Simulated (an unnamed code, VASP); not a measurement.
# Al35PtN35 (V_N-Pt_Al): VASP beside the unnamed code

Wanted: the spread between two codes on one cell, functional and k mesh. Of the first pair: The structure shown is the start of the unnamed-code relaxation below; VASP solves that cell, so the two are compared at the walk's first step.

Program: the unnamed code. Level of theory: plane waves, with VASP 6.6.1 beside it; r2SCAN. Results are calculated unless marked as measured.

**1. The structure**

The cell holds 71 atoms: 35 Al, 35 N and 1 Pt. Cell: a = 9.320 Å, b = 9.320 Å, c = 9.956 Å, α = 90.0°, β = 90.0°, γ = 120.0°. It derives from AlN (AlN (P6_3mc)). Nearest the centre at fractional (0.667, 0.500, 0.470): Pt71 at 0.93 Å, Al18 at 2.36 Å, N66 at 2.36 Å, N63 at 2.36 Å, Al14 at 2.41 Å, Al17 at 2.42 Å, N67 at 2.43 Å, N64 at 2.92 Å.

Structure file:

```xyz
71
Lattice="9.3196 0.0000 0.0000 -4.6598 8.0710 0.0000 0.0000 0.0000 9.9565" Properties=species:S:1:pos:R:3 pbc="T T T"
Al    1.5789    0.8540    2.4885
Al    0.0291    1.8315    4.9888
Al    1.5821    0.9368    7.4712
Al    0.0420    1.7786    9.9298
Al   -0.0228    3.5768    2.5284
Al   -1.5290    4.5210    4.9512
Al    0.0127    3.5725    7.4173
Al   -1.5332    4.5296    9.9501
Al   -1.5492    6.2358    2.5125
Al   -3.1489    7.1507    4.9622
Al   -1.5683    6.3106    7.4977
Al   -3.1172    7.2228    9.9474
Al    4.6182    0.8777    2.5054
Al    3.0568    1.7893    4.9780
Al    4.6557    0.9418    7.4848
Al    3.1045    1.7603    0.0333
Al    3.0915    3.5663    2.4422
Al    1.5953    4.5048    4.9916
Al    3.0710    3.5612    7.4872
Al    1.5587    4.5297    9.9333
Al    1.5669    6.2372    2.4587
Al    0.0274    7.1913    4.9361
Al    1.5086    6.2575    7.4739
Al   -0.0299    7.1420    0.0199
Al    7.7368    0.8895    2.5248
Al    6.2514    1.8029    5.0049
Al    7.7878    0.9165    7.5040
Al    6.1888    1.7868    0.0392
Al    6.2345    3.6165    2.4509
Al    6.2417    3.5485    7.4772
Al    4.6159    4.4872    9.9288
Al    4.6501    6.2301    2.4980
Al    3.1105    7.1245    4.9785
Al    4.6820    6.2347    7.4770
Al    3.1291    7.1972    0.0343
N     1.5537    0.8471    4.3795
N    -0.0039    1.8143    1.9410
N     1.5826    0.8926    9.4033
N     0.0336    1.7849    6.9099
N     0.0155    3.5396    4.3846
N    -1.5309    4.5257    1.9115
N     0.0032    3.6363    9.3545
N    -1.5126    4.4566    6.8842
N    -1.5927    6.2614    4.3586
N    -3.1221    7.1397    1.9283
N    -1.5242    6.2368    9.3654
N    -3.0883    7.1540    6.8320
N     4.6187    0.8685    4.3812
N     3.0894    1.8033    1.8497
N     4.6829    0.8533    9.3542
N     3.0846    1.8140    6.8340
N     1.5911    4.5091    1.9166
N     3.1196    3.5432    9.3831
N     1.5561    4.5182    6.8377
N     1.5716    6.2545    4.4253
N    -0.0086    7.2153    1.9228
N     1.5284    6.2702    9.4058
N     0.0027    7.1699    6.8242
N     7.7483    0.9405    4.4011
N     6.2541    1.7654    1.8912
N     7.7713    0.9129    9.3160
N     6.2558    1.8193    6.8709
N     6.1883    3.5734    4.4261
N     4.6893    4.4455    1.9084
N     6.2553    3.5694    9.3831
N     4.6678    4.4345    6.8727
N     4.6812    6.3040    4.3483
N     3.1528    7.1699    1.9140
N     4.6811    6.3217    9.3537
N     3.1505    7.1903    6.8565
Pt    4.6219    4.5103    4.9934
```

**2. The unnamed code: relaxation, r2SCAN**

The unnamed code runs on its PAW soft_1 files.

The two programs are compared at the cell with which this relaxation starts, whose forces are those of its first step.

Contents of input.yaml:

```yaml
crystal:
  lattice:
    - [9.31956554, 9.0e-08, 0.0]
    - [-4.65978284, 8.07098046, 0.0]
    - [0.0, 0.0, 9.95647772]
  atoms:
    - { symbol: Al, position: [0.22222222, 0.11111111, 0.24960167] }
    - { symbol: Al, position: [0.11111111, 0.22222222, 0.49960167] }
    - { symbol: "N", position: [0.22222222, 0.11111111, 0.44039833] }
    - { symbol: "N", position: [0.11111111, 0.22222222, 0.19039833] }
    - { symbol: Al, position: [0.22222222, 0.11111111, 0.74960167] }
    - { symbol: Al, position: [0.11111111, 0.22222222, 0.99960167] }
    - { symbol: "N", position: [0.22222222, 0.11111111, 0.94039833] }
    - { symbol: "N", position: [0.11111111, 0.22222222, 0.69039833] }
    - { symbol: Al, position: [0.22222222, 0.44444444, 0.24960167] }
    - { symbol: Al, position: [0.11111111, 0.55555556, 0.49960167] }
    - { symbol: "N", position: [0.22222222, 0.44444444, 0.44039833] }
    - { symbol: "N", position: [0.11111111, 0.55555556, 0.19039833] }
    - { symbol: Al, position: [0.22222222, 0.44444444, 0.74960167] }
    - { symbol: Al, position: [0.11111111, 0.55555556, 0.99960167] }
    - { symbol: "N", position: [0.22222222, 0.44444444, 0.94039833] }
    - { symbol: "N", position: [0.11111111, 0.55555556, 0.69039833] }
    - { symbol: Al, position: [0.22222222, 0.77777778, 0.24960167] }
    - { symbol: Al, position: [0.11111111, 0.88888889, 0.49960167] }
    - { symbol: "N", position: [0.22222222, 0.77777778, 0.44039833] }
    - { symbol: "N", position: [0.11111111, 0.88888889, 0.19039833] }
    - { symbol: Al, position: [0.22222222, 0.77777778, 0.74960167] }
    - { symbol: Al, position: [0.11111111, 0.88888889, 0.99960167] }
    - { symbol: "N", position: [0.22222222, 0.77777778, 0.94039833] }
    - { symbol: "N", position: [0.11111111, 0.88888889, 0.69039833] }
    - { symbol: Al, position: [0.55555556, 0.11111111, 0.24960167] }
    - { symbol: Al, position: [0.44444444, 0.22222222, 0.49960167] }
    - { symbol: "N", position: [0.55555556, 0.11111111, 0.44039833] }
    - { symbol: "N", position: [0.44444444, 0.22222222, 0.19039833] }
    - { symbol: Al, position: [0.55555556, 0.11111111, 0.74960167] }
    - { symbol: Al, position: [0.44444444, 0.22222222, 0.99960167] }
    - { symbol: "N", position: [0.55555556, 0.11111111, 0.94039833] }
    - { symbol: "N", position: [0.44444444, 0.22222222, 0.69039833] }
    - { symbol: Al, position: [0.55555556, 0.44444444, 0.24960167] }
    - { symbol: Al, position: [0.44444444, 0.55555556, 0.49960167] }
    - { symbol: "N", position: [0.44444444, 0.55555556, 0.19039833] }
    - { symbol: Al, position: [0.55555556, 0.44444444, 0.74960167] }
    - { symbol: Al, position: [0.44444444, 0.55555556, 0.99960167] }
    - { symbol: "N", position: [0.55555556, 0.44444444, 0.94039833] }
    - { symbol: "N", position: [0.44444444, 0.55555556, 0.69039833] }
    - { symbol: Al, position: [0.55555556, 0.77777778, 0.24960167] }
    - { symbol: Al, position: [0.44444444, 0.88888889, 0.49960167] }
    - { symbol: "N", position: [0.55555556, 0.77777778, 0.44039833] }
    - { symbol: "N", position: [0.44444444, 0.88888889, 0.19039833] }
    - { symbol: Al, position: [0.55555556, 0.77777778, 0.74960167] }
    - { symbol: Al, position: [0.44444444, 0.88888889, 0.99960167] }
    - { symbol: "N", position: [0.55555556, 0.77777778, 0.94039833] }
    - { symbol: "N", position: [0.44444444, 0.88888889, 0.69039833] }
    - { symbol: Al, position: [0.88888889, 0.11111111, 0.24960167] }
    - { symbol: Al, position: [0.77777778, 0.22222222, 0.49960167] }
    - { symbol: "N", position: [0.88888889, 0.11111111, 0.44039833] }
    - { symbol: "N", position: [0.77777778, 0.22222222, 0.19039833] }
    - { symbol: Al, position: [0.88888889, 0.11111111, 0.74960167] }
    - { symbol: Al, position: [0.77777778, 0.22222222, 0.99960167] }
    - { symbol: "N", position: [0.88888889, 0.11111111, 0.94039833] }
    - { symbol: "N", position: [0.77777778, 0.22222222, 0.69039833] }
    - { symbol: Al, position: [0.88888889, 0.44444444, 0.24960167] }
    - { symbol: Pt, position: [0.77777778, 0.55555556, 0.49960167] }
    - { symbol: "N", position: [0.88888889, 0.44444444, 0.44039833] }
    - { symbol: "N", position: [0.77777778, 0.55555556, 0.19039833] }
    - { symbol: Al, position: [0.88888889, 0.44444444, 0.74960167] }
    - { symbol: Al, position: [0.77777778, 0.55555556, 0.99960167] }
    - { symbol: "N", position: [0.88888889, 0.44444444, 0.94039833] }
    - { symbol: "N", position: [0.77777778, 0.55555556, 0.69039833] }
    - { symbol: Al, position: [0.88888889, 0.77777778, 0.24960167] }
    - { symbol: Al, position: [0.77777778, 0.88888889, 0.49960167] }
    - { symbol: "N", position: [0.88888889, 0.77777778, 0.44039833] }
    - { symbol: "N", position: [0.77777778, 0.88888889, 0.19039833] }
    - { symbol: Al, position: [0.88888889, 0.77777778, 0.74960167] }
    - { symbol: Al, position: [0.77777778, 0.88888889, 0.99960167] }
    - { symbol: "N", position: [0.88888889, 0.77777778, 0.94039833] }
    - { symbol: "N", position: [0.77777778, 0.88888889, 0.69039833] }
  host:
    repeats: [3, 3, 2]
    atoms:
      - { symbol: Al, position: [0.66666667, 0.33333333, 0.49920333] }
      - { symbol: Al, position: [0.33333333, 0.66666667, 0.99920333] }
      - { symbol: "N", position: [0.66666667, 0.33333333, 0.88079667] }
      - { symbol: "N", position: [0.33333333, 0.66666667, 0.38079667] }
basis:
  ecutwfc: 500
  xc_grid: 2
hamiltonian:
  xc: r2scan
  pseudopotentials: { kind: paw, paw: { folder: soft_1 } }
kpoints:
  mp_grid: { grid: [1, 1, 1], shift: [0.25, 0.25, 0.25] }
magnetization:
  spin_polarized: true
  initial_magnetization: 2
  spin_locking: { lock_magnetization: hard }
scf:
  occupations: { method: fixed }
  max_iter: 60
output:
  forces: true
  charged_corrections:
    epsilon: [4.49, 4.49, 4.72]
    static_epsilon: [8.15, 8.15, 9.65]
    defect_position: [0.666667, 0.5, 0.47]
relax:
  f_tol: 0.02
  max_steps: 80
  random_displacement: { amplitude: 0.05, seed: 6482 }
checkpoint:
  write: "../q0_M2.relax.run"
  compress: false
  write_wavefunctions: true
  write_every: 100000
```

Launch:

```bash
dft run input.yaml --threads 4 --pin off --max-ram 15073MiB --backend cpu --events-out ev --progress --plain --runs-dir out
```

Numbers of over 12 decimals in the logs are rounded to 6 here.

The program printed:

```text
Warning: This run holds its total moment fixed (magnetization.spin_locking.lock_magnetization: hard) and mixes its density by anderson or broyden (scf.mixing.algorithm, typed or taken by auto). Slabs with a fixed moment have converged under broyden above another state at the same moment, at the default mixing steps and at smaller ones, and under scf.lower_state_search: standard, light or off a state that such a mixer [...]
Engine: dft, aarch64-unknown-linux-gnu
Pseudopotentials: kind: paw
Pseudopotential: Al, paw, valence charge 3, recommended cutoff 500 eV (meta_gga), soft_1/Al.paw
Pseudopotential: N, paw, valence charge 5, recommended cutoff 500 eV (meta_gga), soft_1/N.paw
Pseudopotential: Pt, paw, valence charge 18, recommended cutoff 500 eV (meta_gga), soft_1/Pt.paw
Functional definition: r2SCAN
  parameter k0 = 0.174
  parameter k1 = 0.065
  parameter a1 = 4.9479
  exchange = r2scan_x(k0 = k0, k1 = k1, a1 = a1)
  correlation = r2scan_c
Crystal: 71 atoms, lattice volume = 748.907 Å³
Basis set: ecut = 500 eV, 18913 PW (Γ), exchange–correlation on 144×144×150 points (8 copies of the dense FFT grid, shifted against one another)
Bands: 221, of which v1, the nominal top of the filled ones, is band 149 counted from 1 (148 counted from 0)
Symmetry: 1 space group operations
k-points: 1
Non-local potential: Al, projectors of the file, l = 0: 2, l = 1: 2, l = 2: 1
Non-local potential: N, projectors of the file, l = 0: 2, l = 1: 2, l = 2: 1
Non-local potential: Pt, projectors of the file, l = 0: 3, l = 1: 2, l = 2: 2, l = 3: 1
PAW form: soft (Blöchl's): semilocal exchange-correlation on the pseudo side does not see the compensation charge
PAW frozen core: Al, regenerated for the run's functional (the file was generated under x = pbe(κ = 0.804, μ = 0.219515), c = pbe(β = 0.066725))
PAW frozen core: N, regenerated for the run's functional (the file was generated under x = pbe(κ = 0.804, μ = 0.219515), c = pbe(β = 0.066725))
PAW frozen core: Pt, regenerated for the run's functional (the file was generated under x = pbe(κ = 0.804, μ = 0.219515), c = pbe(β = 0.066725))
PAW one-centre angular grid: Al, 302 points (default); XC on 160 Gauss nodes
PAW one-centre angular grid: N, 302 points (default); XC on 160 Gauss nodes
PAW one-centre angular grid: Pt, 590 points (default); XC on 160 Gauss nodes
Initial density: superposition of atomic densities (chi_scale 0.1, normalization cell, long waves kept (reshape's long-wave potential 0.20 eV rms))
Starting moments: Σ|m| = 2 μB on 71 of 71 sites
Initial wavefunctions: pseudopotential atomic-orbital guess
Functional: x = r2scan, c = r2scan; τ floored in thin density (d = 2e-4 eV/Å³)
SCF iter   1: F=—  HF=-45060.643007 eV  |F-HF|=—  |Δ(HF+E_count)|=         —  Δρ=6.87e-2 (↑6.55e-2 ↓6.87e-2)  dr2=1.63e2  dr2_τ=4.86e0  dr2_m=5.58e-1  M=2.000 μB ∫|m|=2.017 μB  β_m=1.20  ethr=3.10e-3  ⟨swp⟩=5.0  Hψ=1659  notcnv=0  defer=134
preconditioner: auto → Resta (q_TF=auto, 2.340 Å⁻¹)  ε∞=3.4  [insulator: Δε(μ)=0.536 eV  Ē_g=14.927 eV  n_scr=162 (ndim 8)  ℏωp=23.1 eV  f_vac=0.000  ε∞_Penn≈3.4]
spin=Collinear: Resta preconditioning applied to the charge; magnetization (m = ρ↑ − ρ↓) channel mixes plain (no charge-response kernel on spin).
SCF iter   2: F=—  HF=-45029.148039 eV  |F-HF|=—  |Δ(HF+E_count)|=    3.15e1  Δρ=3.47e-2 (↑3.47e-2 ↓3.42e-2)  dr2=4.33e1  dr2_τ=3.98e-1  dr2_m=1.83e-2  M=2.000 μB ∫|m|=2.135 μB  β_m=1.20  ethr=3.10e-3  ⟨swp⟩=3.0  Hψ=764  notcnv=0  defer=140  κ⁻¹=1.0e0(r=1)
SCF iter   3: F=—  HF=-45025.039310 eV  |F-HF|=—  |Δ(HF+E_count)|=    4.11e0  Δρ=1.76e-2 (↑1.76e-2 ↓1.76e-2)  dr2=6.01e0  dr2_τ=6.09e-2  dr2_m=5.04e-3  M=2.000 μB ∫|m|=2.192 μB  β_m=1.20  ethr=3.10e-3  ⟨swp⟩=2.0  Hψ=751  notcnv=0  defer=138  κ⁻¹=6.7e-2(r=2)
SCF iter   4: F=—  HF=-45025.668211 eV  |F-HF|=—  |Δ(HF+E_count)|=   6.29e-1  Δρ=1.16e-2 (↑1.16e-2 ↓1.16e-2)  dr2=2.08e0  dr2_τ=2.96e-2  dr2_m=1.31e-3  M=2.000 μB ∫|m|=2.199 μB  β_m=1.20  ethr=2.02e-3  ⟨swp⟩=2.0  Hψ=391  notcnv=0  defer=140  κ⁻¹=7.4e-3(r=3)
SCF iter   5: F=—  HF=-45025.857267 eV  |F-HF|=—  |Δ(HF+E_count)|=   1.89e-1  Δρ=2.40e-3 (↑2.25e-3 ↓2.40e-3)  dr2=1.04e-1  dr2_τ=2.15e-3  dr2_m=1.44e-3  M=2.000 μB ∫|m|=2.192 μB  β_m=1.20  ethr=6.96e-4  ⟨swp⟩=2.0  Hψ=315  notcnv=0  defer=140  κ⁻¹=6.5e-4(r=4)
[...]
k-point 0 ↓: bands = [... 145 lower, 7.0066, 7.0326, 7.9364, 8.6765, 8.8974, 12.4233, 12.6745, 12.9935, ... 68 higher]
--- Relaxed structure (8 steps of the walk, 7 accepted, 0 SCFs on fresh bases) ---
  F+E_penalty+E_count = -45030.52275733 eV   max|allowed force component| = 1.328e-2 eV/Å
  atoms:
    - { symbol: Al, position: [0.223565, 0.111375, 0.251318] }
    - { symbol: Al, position: [0.114621, 0.223799, 0.500990] }
    - { symbol: N, position: [0.225546, 0.111157, 0.442331] }
    - { symbol: N, position: [0.113690, 0.223101, 0.192128] }
    - { symbol: Al, position: [0.219347, 0.108620, 0.751547] }
    - { symbol: Al, position: [0.111698, 0.222497, 1.001367] }
    - { symbol: N, position: [0.221924, 0.110703, 0.941969] }
    - { symbol: N, position: [0.111754, 0.221975, 0.691592] }
    - { symbol: Al, position: [0.225999, 0.445630, 0.252183] }
    - { symbol: Al, position: [0.115631, 0.555745, 0.500739] }
    - { symbol: N, position: [0.234095, 0.447106, 0.442757] }
    - { symbol: N, position: [0.115426, 0.556378, 0.190438] }
    - { symbol: Al, position: [0.221724, 0.444299, 0.751318] }
    - { symbol: Al, position: [0.111963, 0.555620, 1.000106] }
    - { symbol: N, position: [0.222524, 0.444329, 0.941863] }
    - { symbol: N, position: [0.112453, 0.555537, 0.691128] }
    - { symbol: Al, position: [0.223725, 0.778114, 0.250599] }
    - { symbol: Al, position: [0.108304, 0.883128, 0.500947] }
    - { symbol: N, position: [0.223724, 0.778101, 0.441042] }
    - { symbol: N, position: [0.113067, 0.889633, 0.190927] }
    - { symbol: Al, position: [0.221705, 0.777083, 0.750823] }
    - { symbol: Al, position: [0.110957, 0.888223, 1.000166] }
    - { symbol: N, position: [0.222666, 0.778226, 0.941246] }
    - { symbol: N, position: [0.109909, 0.887089, 0.690853] }
    - { symbol: Al, position: [0.558378, 0.112460, 0.250389] }
    - { symbol: Al, position: [0.445053, 0.215631, 0.505617] }
    - { symbol: N, position: [0.557544, 0.110968, 0.441022] }
    - { symbol: N, position: [0.446578, 0.223847, 0.192526] }
    - { symbol: Al, position: [0.556590, 0.110901, 0.751947] }
    - { symbol: Al, position: [0.444316, 0.221762, 1.000238] }
    - { symbol: N, position: [0.556124, 0.111800, 0.942025] }
    - { symbol: N, position: [0.441943, 0.219136, 0.694019] }
    - { symbol: Al, position: [0.562005, 0.448256, 0.240949] }
    - { symbol: Al, position: [0.459276, 0.563500, 0.504843] }
    - { symbol: N, position: [0.448100, 0.557157, 0.191443] }
    - { symbol: Al, position: [0.552725, 0.443441, 0.750137] }
    - { symbol: Al, position: [0.444834, 0.556372, 0.999676] }
    - { symbol: N, position: [0.554392, 0.443746, 0.942523] }
    - { symbol: N, position: [0.443441, 0.556857, 0.695105] }
    - { symbol: Al, position: [0.557895, 0.780286, 0.250765] }
    - { symbol: Al, position: [0.444315, 0.888829, 0.501626] }
    - { symbol: N, position: [0.556762, 0.783027, 0.440650] }
    - { symbol: N, position: [0.446004, 0.890211, 0.191226] }
    - { symbol: Al, position: [0.555635, 0.778835, 0.752023] }
    - { symbol: Al, position: [0.444820, 0.889412, 1.001062] }
    - { symbol: N, position: [0.555899, 0.778905, 0.942017] }
    - { symbol: N, position: [0.444343, 0.889228, 0.691955] }
[...]
- { symbol: N, position: [0.892120, 0.111849, 0.441445] }
[...]
- { symbol: Al, position: [0.779313, 0.223089, 0.999970] }
[...]
- { symbol: Al, position: [0.893618, 0.445170, 0.251788] }
    - { symbol: Pt, position: [0.701369, 0.508951, 0.474509] }
    - { symbol: N, position: [0.900058, 0.440770, 0.438656] }
    - { symbol: N, position: [0.784348, 0.557386, 0.186763] }
    - { symbol: Al, position: [0.888883, 0.443793, 0.745905] }
    - { symbol: Al, position: [0.779269, 0.555341, 0.994888] }
    - { symbol: N, position: [0.890271, 0.444586, 0.938553] }
    - { symbol: N, position: [0.772851, 0.551710, 0.697070] }
    - { symbol: Al, position: [0.889838, 0.778679, 0.248660] }
    - { symbol: Al, position: [0.777191, 0.889346, 0.500861] }
    - { symbol: N, position: [0.888872, 0.784530, 0.436706] }
    - { symbol: N, position: [0.779259, 0.889882, 0.189605] }
    - { symbol: Al, position: [0.886544, 0.776061, 0.746736] }
    - { symbol: Al, position: [0.778651, 0.889514, 0.999612] }
    - { symbol: N, position: [0.889101, 0.778202, 0.939105] }
    - { symbol: N, position: [0.777084, 0.889043, 0.691184] }
```

Run time: 3.7 min. Hardware: 4 threads of Arm Neoverse V2, shared host; peak memory 2.7 GiB.

[end of part 1 of 2]

[Lines on the potential files, build, host, timing and source positions are cut from VASP's logs without a mark.]

[Logs are printed without paths, hosts, clocks, repeated set-up lines and the standing remarks that a program may print on its own settings, such as how far it seeks lower states.]

[Hosts, paths, dates, database ids (printed as entryN), source tags and the programs' standing remarks are cut or masked in the printed files.]

[VASP runs that did not converge can be left out without a line of their own.]
